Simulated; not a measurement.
# A series in volume per atom on Li₃Sb

Results calculated with an electronic-structure code, not measured. Plane-wave density functional theory, PAW datasets, Gaussian smearing 0.05 eV: one cell in which all forces lie under 0.002 eV/angstrom; stress (xx yy zz yz xz xy) and pressure positive in compression; site moments are of spin alone; formation energy from the elements run alike, uncorrected.

Cell of the first row (space group Fm-3m, No. 225):
```
CELL_PARAMETERS angstrom
0.00000 3.27500 3.27500
3.27500 0.00000 3.27500
3.27500 3.27500 0.00000
ATOMIC_POSITIONS crystal
Li 0.50000 0.50000 0.50000
Li 0.25000 0.25000 0.25000
Li 0.75000 0.75000 0.75000
Sb 0.00000 0.00000 0.00000
```

Settings of every row: paw set soft_2; functional PBE; spin treatment none; moment partition spheres; spin axis none; wave cutoff 420 eV; k mesh 6x6x6; SCF start atoms; lower state search light; symmetry use detected.

Atom first moment, atom hubbard u: 0 on all atoms.

Limits: coarse k-point mesh.

| row | volume per atom (Å³) | pressure (GPa) |
| --- | --- | --- |
| 1 | 17.564 | -0.00069 |
| 2 | 17.566 | -0.00402 |
| 3 | 17.741 | -0.31977 |
| 4 | 17.812 | -0.44358 |
| 5 | 17.873 | ? |
| 6 | 17.955 | -0.68568 |

Question: what pressure should row 5 give?

Worked fit of pressure. Take u = (V_r/V)^(2/3) − 1 with V_r = 17.741 Å³ an atom, which is twice the finite (Eulerian) strain; such expansions in the strain, on which the Birch-Murnaghan equation of state is built, carry the rest volume and the bulk modulus. The shown rows have u = 0.00671, 0.00663, 0, -0.00266, -0.00796. Least squares give pressure = −0.319754 + 46.8492 × u + 110.39 × u² GPa; a straight line predicts inner rows, each left out in turn, worse (root mean square 0.0038 against 0.00031 GPa). The rows lie off it by -0.00026, 0.00027, -0.00002, 0.00001, 0.00000 (root mean square 0.00017 GPa). The withheld row has u = -0.00493, so the fit gives −0.319754 + 46.8492 × (-0.00493) + 110.39 × (-0.00493)² = -0.54804 GPa.

The calculation gave -0.54797 GPa. The fit lies 0.00007 GPa (0.01 % of the column's range) below it; its largest miss of a shown row is 0.00027 GPa.

Time and hardware: 6 timed runs behind this (PBE single point; inputs of 4 atoms) needed 0.41 to 1 s of wall time each (median 0.68 s), on 4 to 8 threads of Arm Neoverse V2 (where recorded). Launch command of the longest: `dft run input.yaml --threads 8 --pin off --max-ram 12288MiB --backend cpu --events-out ev --progress --plain --runs-dir out`. Some hosts were shared with other jobs. The program was a development build.
